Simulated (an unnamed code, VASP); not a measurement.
# AlCo: VASP beside the unnamed code

```xyz
2
Lattice="2.8560 0.0000 0.0000 0.0000 2.8560 0.0000 0.0000 0.0000 2.8560" Properties=species:S:1:pos:R:3 pbc="T T T"
Al    1.4280    1.4280    1.4280
Co    0.0000    0.0000    0.0000
```

Alike in both runs: functional PBE; k mesh 6 × 6 × 6; occupations gaussian, width 0.1 eV; collinear spin.

The unnamed code relaxed the structure, and its values are those at the end. VASP's run is a single point on that final structure, the one shown.

```csv
,VASP,unnamed code
version,VASP 6.6.1,unnamed code
potentials or method,"VASP PAW PBE potentials, release 64 (Al, Co)","scalar-relativistic, plane waves, PAW"
plane-wave cutoff (eV),520,420
valence electrons in the cell,12,20
```

```tsv
	VASP	unnamed code	unnamed code less VASP
gap on the k mesh at the Fermi level (eV)	none	none	-
pressure (GPa)	-0.5	0.0	+0.47
net moment per atom (μB)	0.04	0.12	+0.081
size of the moment on the site where the two differ most (μB)	0.09	0.30	+0.203
```

Site moments also hang on the region over which each program counts them. A gap of «none» marks a metal or a gap that the smearing closes. The functional is the same, so the differences come from potentials, cutoffs and numerics. The two sets of potentials don't hold the same shells in valence.

Caveats: the k mesh is coarse (spacing up to 0.37 Å⁻¹), so the values aren't converged.
